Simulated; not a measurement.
# AgAsSe2: how the settings move a single-point run, part 2 of 2

Aim: see which settings change the result for AgAsSe2, by how much, and at what cost.

Reference level DFT, PBE, plane waves, PAW. The steps go on from the part before.

## 5. Changed: xc r2scan

Contents of input.yaml:

```yaml
crystal:
  lattice:
    - [1.9473689274, 1.1243139744, 6.5298264522]
    - [-1.9473689274, 1.1243139744, 6.5298264522]
    - [0.0, -2.2486279489, 6.5298264522]
  atoms:
    - { symbol: Ag, position: [0.5, 0.5, 0.5] }
    - { symbol: As, position: [0.0, 0.0, 0.0] }
    - { symbol: Se, position: [0.2544947237, 0.2544947237, 0.2544947237] }
    - { symbol: Se, position: [0.7455052763, 0.7455052763, 0.7455052763] }
kpoints:
  mp_grid: { grid: [6, 6, 6] }
hamiltonian:
  xc: r2scan
scf:
  occupations: { method: fermi_dirac, width: 0.02 }
  n_extra_bands: 5
output:
  forces: true
  stress: true
  eigenvalues: true
```

Run with:

```
$ dft run input.yaml --threads 4 --pin off --max-ram 3686MiB --backend cpu --events-out ev --progress --plain --runs-dir out
```

The program printed:

```text
Warning: RAYON_NUM_THREADS=4 ignored (pool sized by the plan → 4); use --threads N
basis.fft_grid_basis auto: the FFT boxes are laid along the combinations [[1, 0, -1], [0, 1, -1], [0, 0, 1]] of the cell's own vectors, 3.895, 3.895 and 6.906 Å long. The dense box has 30×30×54 points. Along the cell's own vectors, as sized, it would have 54×54×54, 3.24 times as many. Of the 12 symmetry operations that the crystal satisfies within crystal.symmetry.tolerance (time reversal apart; of a slab, those that keep its plane) the dense box along the cell's own vectors carries 12, and the one as laid loses 8 of those. basis.fft_grid_basis: typed keeps the cell's own vectors: state it where this run's energies or levels are differenced outside the engine with another run's, or held beside a run that keeps those vectors.
scf.n_extra_bands = 5 over 33 filled bands (N_el = 66.0): the run solves 38 bands
Engine: dft, aarch64-unknown-linux-gnu
Pseudopotentials: kind: paw
Pseudopotential: Ag, paw, valence charge 19, recommended cutoff 500 eV (meta_gga), Ag.paw
Pseudopotential: As, paw, valence charge 15, recommended cutoff 500 eV (meta_gga), As.paw
Pseudopotential: Se, paw, valence charge 16, recommended cutoff 500 eV (meta_gga), Se.paw
Functional definition: r2SCAN
  parameter k0 = 0.174
  parameter k1 = 0.065
  parameter a1 = 4.9479
  exchange = r2scan_x(k0 = k0, k1 = k1, a1 = a1)
  correlation = r2scan_c
Crystal: 4 atoms, lattice volume = 85.781 Å³
Basis set: ecut = 500 eV, 2165 PW (Γ), FFT grids on a1−a3, a2−a3, a3, exchange–correlation on 120×120×216 points (64 copies of the dense FFT grid, shifted against one another)
Bands: 38, of which v1, the nominal top of the filled ones, is band 33 counted from 1 (32 counted from 0)
Symmetry: 12 space group operations
Space group: R-3m (ITA 166), of the structure as read, at distance tolerance 4.4e-5 Å
k-points: 32 of 216
Non-local potential: Ag, projectors of the file, l = 0: 3, l = 1: 2, l = 2: 2, l = 3: 1
Non-local potential: As, projectors of the file, l = 0: 2, l = 1: 2, l = 2: 3, l = 3: 1
Non-local potential: Se, projectors of the file, l = 0: 2, l = 1: 2, l = 2: 3, l = 3: 1
PAW form: soft (Blöchl's): semilocal exchange-correlation on the pseudo side does not see the compensation charge
PAW frozen core: Ag, regenerated for the run's functional (the file was generated under x = pbe(κ = 0.804, μ = 0.2195149727645171), c = pbe(β = 0.06672455060314922))
PAW frozen core: As, regenerated for the run's functional (the file was generated under x = pbe(κ = 0.804, μ = 0.2195149727645171), c = pbe(β = 0.06672455060314922))
PAW frozen core: Se, regenerated for the run's functional (the file was generated under x = pbe(κ = 0.804, μ = 0.2195149727645171), c = pbe(β = 0.06672455060314922))
PAW one-centre angular grid: Ag, 590 points (default); XC on 160 Gauss nodes
PAW one-centre angular grid: As, 590 points (default); XC on 160 Gauss nodes
PAW one-centre angular grid: Se, 590 points (default); XC on 160 Gauss nodes
Initial density: superposition of atomic densities (neutral atoms: chi_scale 0, normalization atom), corrected by the library's trained network
Initial wavefunctions: pseudopotential atomic-orbital guess
Functional: x = r2scan, c = r2scan; τ floored in thin density (d = 2e-4 eV/Å³)
SCF iter   1: F=—  HF=-23425.067285 eV  |F-HF|=—  |Δ(HF+E_count)|=         —  Δρ=8.68e-3  dr2=8.79e-2  dr2_τ=6.57e-3  ethr=1.77e-3  ⟨swp⟩=5.7  Hψ=4183  notcnv=0
preconditioner: auto → Resta (q_TF=auto, 2.612 Å⁻¹)  ε∞=6.3  [insulator: Δε(μ)=0.265 eV  Ē_g=9.200 eV  σ=0.020 eV  W_gap=1.00  n_scr=28 (ndim 8)  ℏωp=21.2 eV  f_vac=0.017  D(μ)=0.01/eV (n_scr^D=0)  ε∞_Penn≈6.3]
SCF iter   2: F=—  HF=-23425.069904 eV  |F-HF|=—  |Δ(HF+E_count)|=   2.62e-3  Δρ=3.66e-3  dr2=8.68e-3  dr2_τ=1.28e-3  ethr=1.33e-4  ⟨swp⟩=2.8  Hψ=2173  notcnv=0  defer=24
SCF iter   3: F=—  HF=-23425.070448 eV  |F-HF|=—  |Δ(HF+E_count)|=   5.44e-4  Δρ=1.65e-3  dr2=1.99e-3  dr2_τ=7.23e-5  ethr=1.31e-5  ⟨swp⟩=2.7  Hψ=1816  notcnv=0  defer=24
SCF iter   4: F=—  HF=-23425.070742 eV  |F-HF|=—  |Δ(HF+E_count)|=   2.94e-4  Δρ=3.58e-4  dr2=1.70e-4  dr2_τ=4.52e-6  ethr=3.02e-6  ⟨swp⟩=2.0  Hψ=1765  notcnv=0  defer=24
SCF iter   5: F=—  HF=-23425.070725 eV  |F-HF|=—  |Δ(HF+E_count)|=   1.66e-5  Δρ=1.36e-4  dr2=1.88e-5  dr2_τ=7.60e-7  ethr=2.57e-7  ⟨swp⟩=2.0  Hψ=2120  notcnv=0  defer=24
SCF iter   6: F=—  HF=-23425.070716 eV  |F-HF|=—  |Δ(HF+E_count)|=   8.82e-6  Δρ=6.13e-5  dr2=2.18e-6  dr2_τ=1.89e-7  ethr=2.85e-8  ⟨swp⟩=2.0  Hψ=1801  notcnv=0  defer=24
SCF iter   7: F=-23425.070717 eV  HF=-23425.070717 eV  |F-HF|=2.92e-8  |Δ(HF+E_count)|=   7.52e-7  Δρ=9.89e-6  dr2=8.05e-8  dr2_τ=2.75e-9  ethr=1.52e-10  ⟨swp⟩=6.4  Hψ=5574  notcnv=0
SCF 1 converged in 7 iterations: F = -23425.070717 eV  dr2 = 8.05e-8
SCF converged after 7 iterations
Free energy (F): -23425.070717 eV
Harris-Foulkes:  -23425.070717 eV  (|F-HF|=2.92e-8)
Internal energy: -23425.070613 eV  (E = F + TS)
E sigma→0 (E₀):  -23425.070665 eV
Entropy (-TS):   -0.000103 eV (-0.026 meV/atom)
Fermi energy:    10.951972 eV
--- Per-component energies (eV) ---
  E_band       = -1315.493606
  E_kinetic    = 866.082677
  E_local      = -8698.751102  (includes V_loc(G=0)·N_el)
  E_nonlocal   = -1776.063192
  E_hartree    = 4305.894273
  E_xc         = -447.395737
  E_vxc        = -556.455581  (∫ρ·V_xc dr)
  E_paw        = -9621.570610  (= ΣΔE_a)
  E_vpaw       = 204.234230  (= ΣTr[D̂ρ^β])
  E_aug_tail   = -0.000365  (compensation charges beyond the density's cutoff)
  E_vtau       = 33.666360  (kinetic-family band-sum trace: ∫τ·v_τ [+ j·A + Jᵃ·Aᵃ] dr)
  E_ewald      = -8047.770299
  E_core_change = -5.496259  (= ΣΔE_core)
  E_smearing   = -0.000103  (= −TS)
  E_closure    = 0.000000  (closes the sum)
  Σ components = -23425.070717   (vs F -23425.070717, Δ=0.00e0)
--- Forces (eV/Å), atoms counted from 1 ---
  atom   1  Ag     0.00000000    -0.00000000     0.00000000
  atom   2  As    -0.00000000     0.00000000     0.00000000
  atom   3  Se     0.00000000    -0.00000000     0.00110477
  atom   4  Se     0.00000000     0.00000000    -0.00110477
  max |Σ_I F_I| component: 4.63e-18 eV/Å
--- Stress (GPa, compression-positive) ---
        0.137193       0.000000       0.000000
        0.000000       0.137193       0.000000
        0.000000       0.000000      -0.038673
  P = ⅓ Tr σ = 0.0786 GPa (0.786 kbar)
--- Band table (eV; the first three rows and the last of 32) ---
  k-point 0: bands = ["-82.9864", "-45.6494", "-45.6370", "-45.6370", "-37.8489", "-37.8489", "-37.8487", "-37.8487", "-37.8459", "-37.8458", "-37.8443", "-37.8443", "-37.8441", "-37.8441", "-26.6333", "-26.6333", "-26.6311", "-26.6301", "-26.6301", "-4.8700", "-2.8646", "1.0024", "6.2197", "6.2197", "6.4764", "6.9173", "6.9173", "8.1776", "8.3245", "8.3245", "8.6024", "9.9483", "9.9483", "11.5665", "12.1070", "12.1070", "15.1632", "18.2186"]
  k-point 1: bands = ["-82.9863", "-45.6493", "-45.6375", "-45.6371", "-37.8489", "-37.8489", "-37.8488", "-37.8487", "-37.8458", "-37.8457", "-37.8443", "-37.8442", "-37.8441", "-37.8440", "-26.6336", "-26.6331", "-26.6309", "-26.6301", "-26.6299", "-4.5804", "-2.7597", "0.8899", "5.7651", "6.1795", "6.1929", "6.7718", "6.8609", "7.0695", "7.9861", "8.1381", "8.7587", "9.5623", "10.3953", "11.4563", "12.8236", "13.1014", "16.0316", "17.1592"]
  k-point 2: bands = ["-82.9863", "-45.6492", "-45.6387", "-45.6374", "-37.8490", "-37.8489", "-37.8488", "-37.8486", "-37.8457", "-37.8456", "-37.8442", "-37.8441", "-37.8440", "-37.8438", "-26.6342", "-26.6329", "-26.6308", "-26.6299", "-26.6293", "-3.7876", "-2.5726", "0.2218", "5.0542", "5.5726", "5.9269", "6.4272", "6.9277", "6.9979", "7.2988", "7.8921", "8.7546", "8.9476", "9.7841", "11.8623", "13.7492", "13.8056", "16.3148", "16.4278"]
  k-point 31: bands = ["-82.9864", "-45.6494", "-45.6370", "-45.6370", "-37.8488", "-37.8488", "-37.8488", "-37.8488", "-37.8459", "-37.8458", "-37.8443", "-37.8443", "-37.8441", "-37.8441", "-26.6333", "-26.6333", "-26.6311", "-26.6301", "-26.6301", "-4.7226", "-3.2313", "1.5967", "5.8354", "6.2034", "6.2034", "6.9129", "6.9129", "7.5593", "8.7830", "8.7830", "9.1579", "9.1579", "9.7452", "11.0443", "12.7553", "12.7553", "16.4744", "16.6631"]
```

Wall time 4.8 s (4 threads of an Arm CPU, shared host); peak memory 0.68 GiB.

After a change of functional the difference of the totals has no physical meaning; the pressure goes from 1.4 to 0.1 GPa, a gap of 0.20 eV opens on the mesh and the largest force goes from 0.05 to 0.00 eV/Å. At this fixed cell a lower pressure means that this functional prefers a smaller volume than the reference. Cost: 7 SCF cycles against 6, 4.8 s against 2.5 s.

## 6. Comparison

What follows sums up all 2 parts.

| run | ending | energy change | pressure (GPa) | gap (eV) | force (eV/Å) | cycles | time |
| --- | --- | --- | --- | --- | --- | --- | --- |
| reference | converged | 0 | 1.4 | 0.00 | 0.05 | 6 | 2.5 s |
| 1: occupations.width 0.5 | converged | +26.5 meV/atom (σ→0) | 1.9 | 0.08 | 0.23 | 6 | 1.9 s |
| 2: preconditioner kerker | converged | 0.0 meV/atom | 1.4 | 0.00 | 0.05 | 8 | 1.9 s |
| 3: xc r2scan | converged | not comparable | 0.1 | 0.20 | 0.00 | 7 | 4.8 s |

Residual by cycle in the longest SCF loop of each run; runs are numbered as in the table. The quantity is the density residual dr2, in eV.

| cycle | reference | run 1 | run 2 | run 3 |
| --- | --- | --- | --- | --- |
| 1 | 0.00865 | 0.0338 | 0.00865 | 0.0879 |
| 2 | 0.00265 | 0.00535 | 0.00178 | 0.00868 |
| 3 | 8.9e-5 | 0.00108 | 5.1e-4 | 0.00199 |
| 4 | 4.8e-6 | 4.3e-5 | 4.9e-5 | 1.7e-4 |
| 5 | 5.7e-7 | 1.6e-6 | 1.3e-5 | 1.9e-5 |
| 6 | 1.8e-8 | 1.0e-8 | 1.7e-6 | 2.2e-6 |
| 7 | - | - | 1.0e-7 | 8.0e-8 |
| 8 | - | - | 1.4e-8 | - |

**Reading.** Of the variants the dearest is «xc r2scan» (4.8 s), the cheapest «occupations.width 0.5» (1.9 s), on a shared host.
